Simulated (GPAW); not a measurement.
Runs of GPAW 26.7.0 on InAs. The structure is cubic, space group F-43m (No. 216). The conventional cell has a = 6.036 Å, b = 6.036 Å, c = 6.036 Å, α = 90.00°, β = 90.00°, γ = 90.00°. Around In (site symmetry -43m) lie 4 As at 2.61 Å. As (site symmetry -43m) has 4 In at 2.61 Å as nearest neighbours. 

| task | level | potentials or basis | spin | cell | k mesh | optimizer | fmax | max steps | convergence | band path | gap on the mesh (eV) | pressure (GPa) | relaxed volume (Å³/atom) |
| --- | --- | --- | --- | --- | --- | --- | --- | --- | --- | --- | --- | --- | --- |
| relaxation of cell and atoms | PBEsol+D4 | PAW data sets generated in the run's folder for this functional, pw | off | relaxed | 8 × 8 × 8 | BFGS | 0.02 eV/Å | 60 | density=1e-05 forces=0.0001 | - | none | 0.0 | 27.58 |
| band structure | PBEsol | PAW data sets generated in the run's folder for this functional, pw | off | as given | 8 × 8 × 8 | - | - | - | - | GXWKGLUWLK,UX | - | 1.3 | - |
| band structure | PBEsol | PAW data sets generated in the run's folder for this functional, pw | SOC, no magnetisation | as given | 8 × 8 × 8 | - | - | - | - | GXWKGLUWLK,UX | - | 1.3 | - |
| relaxation of cell and atoms | PBEsol+D3(BJ) | PAW data sets generated in the run's folder for this functional, pw | off | relaxed | 8 × 8 × 8 | BFGS | 0.02 eV/Å | 60 | density=1e-05 forces=0.0001 | - | none | 0.0 | 27.25 |
| relaxation of cell and atoms | PBEsol+D3 | PAW data sets generated in the run's folder for this functional, pw | off | relaxed | 8 × 8 × 8 | BFGS | 0.02 eV/Å | 60 | density=1e-05 forces=0.0001 | - | none | 0.1 | (a) |
| band structure | LDA | JTH PAW 2.0, LDA, pw | off | as given | 6 × 6 × 6 | - | - | - | - | GXWKGLUWLK,UX | - | -0.3 | - |
| single point | PBEsol | PAW data sets generated in the run's folder for this functional, pw | off | as given | 8 × 8 × 8 | - | - | - | - | - | none | 1.3 | - |

Alike in all rows: cutoff (eV) 600; smearing fermi-dirac 0.05 eV.

Question: Estimate the missing entries.

Answer: (a) 27.50.

Caveats: the real-space grid changes only in steps as the cell moves (some runs); pairwise dispersion overbinds metals, which lowers pressure and volume (some runs); spin-orbit coupling is left out, which moves the levels of the heavy elements (some runs); this crystal is a semiconductor, whose small gap the functional closes, so the metal is an error of the method (some runs); spin-orbit coupling was added after a scalar SCF, so levels and gaps hold it while energy, forces, pressure and moments don't (some runs); this program's spin-orbit splittings come out too wide for heavy elements (some runs); the program truncates these outside data sets (some runs).

A k mesh can miss the band edges, and rows without SOC leave out spin-orbit coupling on As, In.

A gap of «none» marks a metal or a gap under the smearing width.

The runs don't all hold the same shells in valence.

Runs at the PBE level aren't shown here.

Wall time of the runs with 2 atoms in the input: PBEsol single point, 20 s; LDA band structure, 26 s; PBEsol+D3 cell relaxation, 30 s; PBEsol+D3(BJ) cell relaxation, 44 s; PBEsol band structure (2 runs), 53 to 54 s each; PBEsol+D4 cell relaxation, 79 s. They ran on one thread of various Arm Neoverse and Intel Xeon processors. This isn't a like-for-like benchmark. The hosts were shared, so the times are rough.
